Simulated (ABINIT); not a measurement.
CaF2 in ABINIT: the effect of functional

The system is CaF2.

```
Ca F
1.0
     3.74957    0.00000    0.00000
     0.00000    3.74957    0.00000
     0.00000    0.00000    3.02289
Ca F
1 2
Direct
  0.00000 0.00000 0.50000
  0.50000 0.00000 0.00000
  0.00000 0.50000 0.00000
```

The cell comes from a database or a generator and needn't be the stable form of this composition.

Alike in all runs:

```yaml
Program: ABINIT 10.8.3 (patched build)
Task: band structure
k_mesh: 7 × 7 × 9
Occupations: fermi-dirac, width 0.05 eV
Spin: no spin polarisation
```

Problem. One run gave: gap on the mesh 5.10 eV; pressure -4.0 GPa. Which functional did it use?
A. r2SCAN
B. PBEsol
C. LDA

Solution. B.

| functional | potentials or basis | cutoff | gap on the mesh (eV) | pressure (GPa) |
| --- | --- | --- | --- | --- |
| LDA | JTH PAW LDA v2.0 | 626 eV | 4.96 | -8.3 |
| PBEsol | JTH PAW PBE v2.0 | 626 eV | 5.10 | -4.0 |
| r2SCAN | JTH PAW PBE v2.0 | 762 eV | 5.87 | -4.2 |

Caveats: the PAW data sets were made with another functional, which shifts forces and pressure a little (some runs).

A k mesh can miss the band edges.

Runs at the PBE level aren't shown here.

Wall times with 3 atoms in the input: LDA band structure, 40 s; PBEsol band structure, 50 s; r2SCAN band structure, 3.2 min. They ran on one thread of Intel Xeon Platinum 8488C (Sapphire Rapids). Launch command: `abinit run.abi > log 2>&1`. The times give a sense of scale, and aren't a controlled comparison. The hosts were shared, so the times are rough.
